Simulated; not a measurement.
A calculation with the program of LuP (ASE script, structure from a P1 CIF):

File run.py:

```python
import json

import ase.io
import numpy as np

import dft as az

atoms = ase.io.read("LuP.cif")
atoms.info.pop("occupancy", None)

calculation = (
    az.Crystal.from_ase(atoms)
    .calculation()
    .kpoints(8, 8, 8)
    .functional("blyp", dispersion="d4")
    .pseudopotentials(kind="paw", source="jth")
    .occupations(method="fermi_dirac", width=0.15)
    .forces()
    .stress()
    .band_table(publish=True)
)
outcome = calculation.run(threads=2, events_out="events.jsonl")

report = outcome.report
for line in open("events.jsonl"):
    event = json.loads(line)
    if event["event"] == "scf_iter":
        d = event["data"]
        print(f"SCF {d['iter']:3d}  HF = {d['harris_foulkes_ev']:.6f} eV  dr2 = {d['dr2_ev']:.2e} eV")
    elif event["event"] in ("relax_step", "md_step"):
        d = event["data"]
        print(f"{event['event']} {d['step']:3d}  E = {d['lagrangian_ev']:.6f} eV")
np.set_printoptions(precision=5, suppress=True, linewidth=110)
print("converged:", report["converged"], "after", report["n_iterations"], "iterations")
print(f"free energy {report['free_energy_ev']:.6f} eV, Fermi level {report['fermi_energy_ev']:.4f} eV")
for key in ("band_edges_ev", "magnetization_mub", "site_moments_mub", "site_moments_nc_mub", "forces_ev_ang",
                "stress_gpa"):
    if report.get(key) is not None:
        print(key, np.array(report[key]), sep="\n")
```

The input LuP.cif:

```cif
data_LuP
_cell_length_a 3.90585631
_cell_length_b 3.90585631
_cell_length_c 3.90585631
_cell_angle_alpha 60.00000000
_cell_angle_beta 60.00000000
_cell_angle_gamma 60.00000000
_space_group_name_H-M_alt 'P1'
_space_group_name_Hall 'P 1'
_space_group_IT_number 1
loop_
_space_group_symop_operation_xyz
'x,y,z'
loop_
_atom_site_label
_atom_site_type_symbol
_atom_site_symmetry_multiplicity
_atom_site_Wyckoff_symbol
_atom_site_fract_x
_atom_site_fract_y
_atom_site_fract_z
_atom_site_occupancy
Lu1 Lu 1 a 0.0000000000 0.0000000000 0.0000000000 1
P1 P 1 a 0.5000000000 0.5000000000 0.5000000000 1
```

Potentials or basis: JTH PAW.

Command:

```sh
$ python run.py
```

The cell comes from a database or a generator and needn't be the stable form of this composition.

Task: Write the same calculation in another form: native input, structure typed inline.

Result: As run:

input.yaml

```yaml
crystal:
  lattice:
    - [3.90585631, 0.0, 0.0]
    - [1.952928155, 3.382570788, 0.0]
    - [1.952928155, 1.127523596, 3.1891183227]
  atoms:
    - { symbol: Lu, position: [0.0, 0.0, 0.0] }
    - { symbol: P, position: [0.5, 0.5, 0.5] }
hamiltonian:
  xc: blyp
  pseudopotentials: { kind: paw, source: jth }
  dispersion: d4
kpoints:
  mp_grid: { grid: [8, 8, 8] }
scf:
  occupations: { method: fermi_dirac, width: 0.15 }
output:
  forces: true
  stress: true
  eigenvalues: true
  write_density: true
  write_potential: true
  elf: true
  volumetric_format: npy
```

Potentials or basis: JTH PAW.

Run with:

```sh
$ dft run input.yaml --threads 2 --pin off --max-ram 5120MiB --backend cpu --events-out ev --progress --plain --runs-dir out
```

Both were run:

|  | ASE script, structure from a P1 CIF | native input, structure typed inline |
| --- | --- | --- |
| Pressure | -0.3 GPa | -0.3 GPa |
| Band gap on the k mesh | none (metal or under the smearing width) | none (metal or under the smearing width) |

Keys that steer only the numerical path or the files written may differ.

Caveat: pairwise dispersion overbinds metals, which lowers pressure and volume.

Timing: of two timed runs behind this (BLYP+D4 single point; inputs of 2 atoms), the shorter needed 4.5 s of wall time and the longer 5.1 s, on 2 threads of Arm Neoverse V1. The hosts were shared, so the times are rough. The program was a development build.
